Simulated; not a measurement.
## Trial inputs on CuAgO$_{2}$

All trials start from this input:

```yaml
crystal:
  lattice:
    - [2.932155, 0.0, 0.0]
    - [1.222766, 3.713995, 0.0]
    - [1.429226, 0.839984, 4.16862]
  atoms:
    - { symbol: Cu, position: [0.5, 0.5, 0.5], spin: 1.0 }
    - { symbol: Ag, position: [0.0, 0.0, 0.0] }
    - { symbol: O, position: [0.169186, 0.337071, 0.283552] }
    - { symbol: O, position: [0.830814, 0.662929, 0.716448] }
basis:
  ecutwfc: 420
kpoints:
  mp_grid: { grid: [6, 4, 4] }
hamiltonian:
  xc: pbe
scf:
  occupations: { method: gaussian, width: 0.1 }
  lower_state_search: "off"
output:
  forces: true
  stress: true
  eigenvalues: true
  populations: true
magnetization:
  spin_polarized: true
```

Command:

```bash
dft run input.yaml --threads 1 --pin off --max-ram 1331MiB --backend cpu --events-out ev --progress --plain --runs-dir out
```

The run converges in 18 SCF iterations on 52 irreducible k-points: pressure 4.49 GPa, largest force 0.177 eV/Å, cell moment 0.00 μB. It warns that the starting moments were lost.

The inputs are trials, many of them unsound on purpose. Their numbers show the effect of the settings and aren't properties of the material. Each trial's input is given as a difference from the reference's; energies are extrapolated to zero smearing where there is one, and pressure is positive in compression. Charged cells sit in a uniform background, and their pressures hang on that convention.

Trial 1:

```diff
 crystal:
   atoms:
-    - { symbol: Cu, position: [0.5, 0.5, 0.5], spin: 1.0 }
+    - { symbol: Cu, position: [0.5, 0.5, 0.5], spin: 0.1 }
+  symmetry: { detect: false }
 basis:
-  ecutwfc: 420
+  ecutwfc: 60
 kpoints:
-  mp_grid: { grid: [6, 4, 4] }
+  mp_grid: { grid: [1, 2, 3] }
 hamiltonian:
+  dispersion: d3bjatm
 scf:
-  occupations: { method: gaussian, width: 0.1 }
+  occupations: { method: fixed }
+  n_extra_bands: 5
+  max_iter: 68
```

The program refuses the input:

```text
Error: inconsistent input (scf.occupations.method, magnetization): a σ = 0 step fill (method: fixed, or a smearing width below the step floor) with no hard lock on the total moment puts the same N_el/2 bands in each spin channel, which gives a total moment of zero, but the starting moments sum to +0.1000 μB …
```

Next try, with these keys changed back:

```diff
 scf:
-  occupations: { method: fixed }
+  occupations: { method: gaussian, width: 0.1 }
```

The run converges in 24 SCF iterations on 4 irreducible k-points: pressure -9056 GPa (unreliable at so low a cutoff), largest force 25.979 eV/Å (unreliable too), no gap, cell moment 0.28 μB. It warns that the cutoff lies under the recommended one, 420 eV for these potentials; that the bands leave little room for a larger moment.

Trial 2 (volume scaled):

```diff
 crystal:
   lattice:
-    - [2.932155, 0.0, 0.0]
-    - [1.222766, 3.713995, 0.0]
-    - [1.429226, 0.839984, 4.16862]
+    - [2.8864877311, 0.0, 0.0]
+    - [1.2037218554, 3.6561508518, 0.0]
+    - [1.4069663145, 0.8269015486, 4.1036952294]
   atoms:
-    - { symbol: Cu, position: [0.5, 0.5, 0.5], spin: 1.0 }
+    - { symbol: Cu, position: [0.5, 0.5, 0.5] }
+total_charge: 0.1
 basis:
-  ecutwfc: 420
+  ecutwfc: 290
 kpoints:
-  mp_grid: { grid: [6, 4, 4] }
+  mp_grid: { kspacing: 1.3 }
 scf:
-  occupations: { method: gaussian, width: 0.1 }
-  lower_state_search: "off"
+  occupations: { method: fermi_dirac, width: "1000 K" }
+  max_iter: 80
+  convergence: { dr2_threshold: "1e-8 eV" }
 output:
-  populations: true
```

The run converges in 20 SCF iterations on 8 irreducible k-points: pressure 13.06 GPa (with the neutralising background of the charged cell), largest force 0.300 eV/Å, no gap, cell moment 0.00 μB. It warns that the cutoff lies under the recommended one, 420 eV for these potentials; that no starting moments were given; that the SCF threshold is loose for the stress.

Trial 3:

```diff
 crystal:
   atoms:
-    - { symbol: Cu, position: [0.5, 0.5, 0.5], spin: 1.0 }
+    - { symbol: Cu, position: [0.5, 0.5, 0.5] }
+  symmetry: { tolerance: 0.01 }
 basis:
-  ecutwfc: 420
+  ecutwfc: 170
 kpoints:
-  mp_grid: { grid: [6, 4, 4] }
+  mp_grid: { kspacing: 1.5 }
 scf:
-  lower_state_search: "off"
+  max_iter: 30
+  convergence: { dr2_threshold: "1e-8 eV" }
 output:
-  populations: true
-magnetization:
-  spin_polarized: true
```

The run converges in 10 SCF iterations on 8 irreducible k-points: energy 24.81 eV per atom above the reference, pressure 19.60 GPa (unreliable at so low a cutoff), largest force 4.823 eV/Å (unreliable too), no gap. It warns that the cutoff lies under the recommended one, 420 eV for these potentials; that the SCF threshold is loose for the stress.

Trial 4:

```diff
 crystal:
   atoms:
-    - { symbol: Cu, position: [0.5, 0.5, 0.5], spin: 1.0 }
+    - { symbol: Cu, position: [0.5, 0.5, 0.5] }
 basis:
+  ecutrho_ratio: 3
 kpoints:
-  mp_grid: { grid: [6, 4, 4] }
+  mp_grid: { kspacing: 1.3 }
 scf:
-  lower_state_search: "off"
+  n_extra_bands: 2
+  convergence: { dr2_threshold: "1e-3 eV" }
 output:
-  populations: true
-magnetization:
-  spin_polarized: true
```

The run converges in 6 SCF iterations on 8 irreducible k-points: energy 36.8 meV per atom above the reference, pressure 5.26 GPa, largest force 0.489 eV/Å. It warns that the density cutoff lies under the recommended one; that the SCF threshold is loose for the forces; that not every printed level is settled; that the SCF threshold is loose for the stress.

Trial 5:

```diff
 crystal:
   atoms:
-    - { symbol: Cu, position: [0.5, 0.5, 0.5], spin: 1.0 }
+    - { symbol: Cu, position: [0.5, 0.5, 0.5] }
 kpoints:
-  mp_grid: { grid: [6, 4, 4] }
+  mp_grid: { kspacing: 1.2 }
 scf:
-  occupations: { method: gaussian, width: 0.1 }
-  lower_state_search: "off"
+  occupations: { method: methfessel_paxton, width: "0.02 Ry" }
+  max_iter: 20
 output:
-  populations: true
-magnetization:
-  spin_polarized: true
```

The run converges in 7 SCF iterations on 8 irreducible k-points: energy 35.2 meV per atom above the reference, pressure 5.23 GPa, largest force 0.456 eV/Å.

Wall-clock times with 4 atoms in the input, where recorded: PBE single point (5 runs), 3.5 to 17 s each; PBE+D3(BJ)+ATM single point, 7.4 s. They ran on one thread of Intel Xeon Platinum 8259CL (Skylake/Cascade Lake), where recorded. The times give a sense of scale, and aren't a controlled comparison. Some hosts were shared, and the program was a development build.
